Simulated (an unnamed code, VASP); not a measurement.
## FeO (Wuestite): VASP and the unnamed code over several settings

```
Fe O
1.0
     0.00000    2.16967    2.16967
     2.16967    0.00000    2.16967
     2.16967    2.16967    0.00000
Fe O
1 1
Direct
  0.00000 0.00000 0.00000
  0.50000 0.50000 0.50000
```

Change from the starting cell: volume scaled by 1.02.

Single points on this cell with VASP 6.6.1 and the unnamed code. Each row is one pair of runs. Alike in all rows: spin: collinear, ferromagnetic start; k mesh: 11 × 11 × 11; smearing: fermi-dirac, width 0.05 eV; VASP's potentials, cutoff: VASP PAW PBE potentials, release 64 (Fe, O), 520 eV.

| level | unnamed code's potentials, cutoff | gap on the k mesh at the Fermi level (eV), VASP | gap on the k mesh at the Fermi level (eV), the unnamed code | pressure (GPa), VASP | pressure (GPa), the unnamed code | net moment per atom (μB), VASP | net moment per atom (μB), the unnamed code |
| --- | --- | --- | --- | --- | --- | --- | --- |
| PBE | unnamed-code PAW, 420 eV | none | none | -3.6 | -3.7 | 2.00 | 2.00 |
| PBE | unnamed-code PAW earlier set, 930 eV | none | none | -3.6 | -3.7 | 2.00 | 2.00 |
| PBE | PseudoDojo stringent (PBE files), 1605 eV | none | none | -3.6 | -4.4 | 2.00 | 2.00 |
| PBEsol | unnamed-code PAW, 420 eV | none | none | -11.5 | -11.7 | 2.00 | 2.00 |

Pressure (GPa): the two programs differ by at most 0.74; net moment per atom (μB): the two programs differ by at most 0.

A gap of «none» marks a metal or a gap that the smearing closes.

Caveats: a cell with one magnetic atom can't hold antiferromagnetic order, which such compounds often take (some rows); semilocal functionals often make such compounds metallic where correlation or magnetic order opens a gap, which also shifts bond lengths (some rows); the PAW data sets were made with another functional, which shifts forces and pressure a little (VASP); the pressure holds a Pulay correction of +0.6 GPa for the finite cutoff (unnamed code); the pressure holds a Pulay correction of +0.7 GPa for the finite cutoff (unnamed code); the PAW data sets come from PBE, with cores solved anew for the run's functional, which leaves a small shift of forces and pressure (unnamed code).

Wall times: PBEsol single point in the unnamed code, 3.9 s on one thread; PBE single point in the unnamed code (3 runs), 3.6 to 7.3 s each on 1 to 2 threads. They ran on various AMD EPYC, Arm Neoverse and Intel Xeon processors. The times give a sense of scale, and aren't a controlled comparison. The hosts were shared, so the times are rough. The unnamed code was a development build.
